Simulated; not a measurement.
EuMn2P2:

```xyz
5
Lattice="4.1430 0.0000 0.0000 -2.0715 3.5879 0.0000 0.0000 0.0000 7.0340" Properties=species:S:1:pos:R:3 pbc="T T T"
Eu    0.0000    0.0000    0.0000
Mn    2.0715    1.1960    2.6729
Mn    0.0000    2.3920    4.3611
P     2.0715    1.1960    5.2052
P     0.0000    2.3920    1.8288
```

```yaml
Program: an electronic-structure code
Task: relaxation of cell and atoms
Functional: PBE
Potentials_or_basis: built-in PAW
Cutoff: "420 eV (not typed: the program's choice for these potentials)"
k_mesh: 8 × 8 × 4
Occupations: fermi-dirac, width 0.05 eV
Spin: collinear spin, ferromagnetic start
Starting_moments: "[7.0, 4.0, 4.0, 0.0, 0.0] μB"
```

At the start: volume 20.91 Å³/atom.

Where does the relaxation end?

It ends after 9 steps and the volume is 17.14 Å³/atom (-18.0 %); space group P-3m1 (No. 164, to 0.05 Å); moment 10.75 μB per cell.

The path:
```csv
step,energy change (eV),largest force (eV/Å),volume (Å³)
1,0.0000,0.9515,104.56
2,-0.6626,1.2958,92.69
3,-0.8349,1.4177,83.08
4,-0.9888,0.5935,84.95
5,-1.0180,0.1036,87.11
6,-1.0262,0.0204,85.74
7,-1.0263,0.0174,85.70
8,-1.0264,0.0002,85.72
9,-1.0216,0.0000,85.72
```

Final structure:
```
Eu Mn P
1.0
     3.80668    0.00000    0.00000
    -1.90334    3.29668    0.00000
     0.00000    0.00000    6.83034
Eu Mn P
1 2 2
Direct
  0.00000 0.00000 0.00000
  0.66667 0.33333 0.38505
  0.33333 0.66667 0.61495
  0.66667 0.33333 0.71764
  0.33333 0.66667 0.28236
```

Caveat: the electronic state changed during the relaxation; the volume moved by over 15 %; the plane-wave basis is chosen anew once the cell has moved, so the energies of steps on either side of that aren't comparable; without U or exact exchange the f levels are misplaced, which can shift volumes; only a ferromagnetic start was run, and an antiferromagnetic order may lie lower in energy.

Cost: the PBE cell relaxation behind this (5 atoms in its input) took 75 s (wall time) on 2 threads of Intel Xeon 6975P-C (Granite Rapids), with a peak memory of 0.73 GiB. The command was `dft run input.yaml --threads 2 --pin off --max-ram 5632MiB --backend cpu --events-out ev --progress --plain --runs-dir out`. The host was shared, so the time is rough. The program was a development build.
